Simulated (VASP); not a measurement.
A run of VASP 6.6.1 is set up as follows.

The input INCAR:

```
SYSTEM = HgS
  PREC = Accurate
  ENCUT = 520
  EDIFF = 1E-7
  ISMEAR = -1
  SIGMA = 0.05
  LREAL = .FALSE.
  LASPH = .TRUE.
  NELM = 80
  ALGO = Normal
  ISIF = 2
  LWAVE = .FALSE.
  LCHARG = .FALSE.
  GGA = PE
  NBANDS = 36
```

The input KPOINTS:

```
Automatic mesh
0
G
  8 8 3
  0 0 0
```

Contents of POSCAR:

```
HgS
1.0
    4.1450000000      0.0000000000      0.0000000000
   -2.0725000000      3.5896752987      0.0000000000
    0.0000000000      0.0000000000      9.4960000000
Hg S
3 3
Direct
    0.2828130000      0.2825720000     -0.0002180000
    0.0018440000      0.7189170000      0.3330380000
    0.7130690000     -0.0114380000      0.6664550000
    0.4923820000      0.4947460000      0.5034240000
   -0.0133500000      0.4700000000      0.8302820000
    0.4857180000      0.0035860000      0.1705350000
```

Potentials or basis: VASP PAW PBE potentials, release 64 (Hg, S).

Command:

```bash
$ cat potpaw_PBE.64/Hg/POTCAR potpaw_PBE.64/S/POTCAR > POTCAR
$ mpirun -np 1 vasp_std > vasp.out
```

Q: Estimate the largest force.

A: 1.021 eV/Å.

Q: Predict the pressure.

A: 4.8 GPa.

Stress tensor (GPa, compression positive):
```
3.95 0.07 0.02
0.07 5.17 0.73
0.02 0.73 5.18
```

Run time: the PBE single point behind this (6 atoms in its input) took 4.6 min (wall time) on one MPI rank of Intel Xeon 6975P-C (Granite Rapids). The host was shared with other jobs.
